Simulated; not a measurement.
Space group P-6m2 (No. 187). a = 4.222 Å, b = 4.222 Å, c = 6.870 Å, α = 90.00°, β = 90.00°, γ = 120.00°
```
atom site symmetry x y z
  Sc    1b      -6m2  0.0000  0.0000  0.5000
  Sc    1a      -6m2  0.0000  0.0000  0.0000
  Si    2h       3m.  0.3333  0.6667  0.2961
  Au    2i       3m.  0.6667  0.3333  0.2146
```

Equation of state of this ScSiAu structure (not necessarily the ground state), with shape and atoms relaxed at each volume where symmetry leaves them free. It has no gap at any of these volumes. These are results of an electronic-structure code, DFT r2SCAN, scalar-relativistic, plane waves, PAW, not measurements.

Cutoff 500 eV; k points 12×12×6 on the computed 6-atom cell (Γ-centred); Gaussian smearing, width 0.10 eV; no spin polarisation.

| V (Å³/atom) | E − E(largest V) (meV/atom) | P (GPa) |
| --- | --- | --- |
| 16.612 | 5.37 | 8.56 |
| 17.143 | -15.13 | 3.93 |
| 17.673 | -21.47 | 0.00 |
| 18.203 | -15.81 | -3.32 |
| 18.733 | 0.00 | -6.13 |

Question: Fit a third-order Birch–Murnaghan equation to E(V).

Answer: V0 = 17.67 Å³/atom, B0 = 120 GPa, B0' = 4.5.

Spin-orbit coupling is left out, which matters for the bands of heavy elements.

Cost: 5 runs of about 16 core-minutes in all, on Intel Xeon Platinum 8488C (Sapphire Rapids) (shared hosts).